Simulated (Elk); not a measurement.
## LiF (Fm-3m): what TB-mBJ changes

```
CELL_PARAMETERS angstrom
0.00000 2.01400 2.01400
2.01400 0.00000 2.01400
2.01400 2.01400 0.00000
ATOMIC_POSITIONS crystal
Li 0.00000 0.00000 0.00000
F 0.50000 0.50000 0.50000
```

Conventional cell: a = 4.028 Å, b = 4.028 Å, c = 4.028 Å, α = 90.00°, β = 90.00°, γ = 90.00°. Li (atom 1) has 6 F at 2.01 Å as nearest neighbours. F (atom 2) has 6 Li at 2.01 Å as nearest neighbours.

Computed, not measured; unless marked otherwise by PBEsol, all-electron APW+lo in Elk 11.2.3 with local patches, scalar-relativistic. k mesh 10×10×10, Fermi-Dirac smearing of 0.027 eV, RKmax 7.5. Cell and positions are as listed in the database, not relaxed.

Question: The PBEsol gap on a 20×20×20 mesh is 8.903 eV. What does the TB-mBJ potential give (20×20×20 mesh)?

Answer: 12.682 eV with c = 1.554; the least direct gap is 12.682 eV.

Question: How do the optical peaks compare (independent particles; heights depend on the line widths given, and the highest peak can be another feature in each run)?

Answer: PBEsol:

```json
{
  "Window top": "30 eV",
  "Line width": "0.1905 eV",
  "Further gaussian width": "0.3 eV",
  "Highest loss peak energy x": "23.12 eV",
  "Highest loss peak height x": "2.637",
  "Highest eps2 peak energy x": "19.58 eV",
  "Highest eps2 peak height x": "3.041",
  "Refractive index at 1 eV, x-polarised": "1.447",
  "Refractive index at 2 eV, x-polarised": "1.453"
}
```

TB-mBJ:

| Item | Value |
| --- | --- |
| Window top | 30 eV |
| Line width | 0.1088 eV |
| Further gaussian width | 0.3 eV |
| Highest loss peak energy x | 27.09 eV |
| Highest loss peak height x | 1.982 |
| Highest eps2 peak energy x | 24.63 eV |
| Highest eps2 peak height x | 2.79 |
| Refractive index at 1 eV, x-polarised | 1.288 |
| Refractive index at 2 eV, x-polarised | 1.29 |

Question: What band masses does TB-mBJ give (Cartesian directions; branches that no parabola fits are left out)?

Answer: 

- Band gap: 12.68 eV

```tsv
side	k a (r.l.u.)	k b (r.l.u.)	k c (r.l.u.)	direction	number	level from edge (eV)	band mass (mₑ)
valence	0	0	0	100	3	0	-1.84
valence	0	0	0	100	2	0	-4.88
valence	0	0	0	100	1	0	-4.88
conduction	0	0	0	100	1	0	0.87
valence	0	0	0	110	3	0	-1.36
valence	0	0	0	110	2	0	-4.88
conduction	0	0	0	110	1	0	0.87
valence	0	0	0	111	3	0	-1.25
valence	0	0	0	111	2	0	-13.1
valence	0	0	0	111	1	0	-13.1
conduction	0	0	0	111	1	0	0.87
```

Question: On TB-mBJ bands, with local fields and a 14×14×14 mesh, what does TDDFT give with the long-range kernel (α = 0.3)?

Answer: 

* Window top: 30 eV
* Line width: 0.1088 eV
* Further gaussian width: 0.3 eV
* Highest loss peak energy x: 27.56 eV
* Highest loss peak height x: 1.897
* Highest eps2 peak energy x: 25.41 eV
* Highest eps2 peak height x: 2.131
* Refractive index at 1 eV, x-polarised: 1.249
* Refractive index at 2 eV, x-polarised: 1.251

Question: How do the TB-mBJ gap and conduction levels move with ln V (eV, read on the k mesh of the ground-state run, against the valence maximum; volume scaled by ±2 % with shape and fractional positions held)?

Answer: 

| Item | Value |
| --- | --- |
| Gap slope | -7.761 eV |
| TB-mBJ c slope | -0.05639 |

| name | level slope (eV) |
| --- | --- |
| Gamma | -7.76 |
| L | -4.99 |
| X | -9.19 |

Limits of these numbers: TB-mBJ has no energy functional, levels alone carry meaning; semilocal gaps are low, and what follows the gap (onsets, screening, light masses) shifts with it; this read-out of Elk was held against a second program or published values on a few crystals only; spectra summed at the mesh points alone; without spin-orbit coupling, bands that meet at the valence top are not the light and heavy holes of experiment; TB-mBJ tends to narrow bands, so its masses often come out heavy; local fields cut at few waves; alpha typed freely, not fitted to the dielectric constant.

Timing: 9 timed runs behind this (inputs of 2 atoms) needed 4.4 s to 1.9 min of wall time each (median 25 s), on one thread of AMD EPYC 7R43 (Zen 3). Launch command: `OMP_NUM_THREADS=1 elk`. The hosts were shared with other jobs, which can slow a run.
